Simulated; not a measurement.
TiPd:

```xyz
2
Lattice="3.1800 0.0000 0.0000 0.0000 3.1800 0.0000 0.0000 0.0000 3.1800" Properties=species:S:1:pos:R:3 pbc="T T T"
Pd    0.0000    0.0000    0.0000
Ti    1.5900    1.5900    1.5900
```

Base run:

| Quantity | Value |
| --- | --- |
| Program | unnamed code |
| Functional | LDA |
| Potentials or basis | all-electron LAPW, scalar-relativistic |
| Cutoff | 253 eV (chosen from the basis error) |
| Basis error allowed | 0.001 eV/atom |
| k mesh | 8 × 8 × 8 |
| Occupations | fermi-dirac, width 0.05 eV |
| Spin | no spin polarisation |

Its results: pressure -11.5 GPa.

Problem. The run is repeated on the same cell with these changes: functional from LDA to PBEsol. What comes out?

Solution. Pressure -6.9 GPa.

PBEsol binds less tightly than LDA, so the same cell stands under more pressure.

Wall time of the runs with 2 atoms in the input: LDA band structure, 15 s; PBEsol band structure, 16 s. They ran on one thread of Arm Neoverse V1. Each time covers all that its run computed. The hosts were shared with other jobs. The program was a development build.
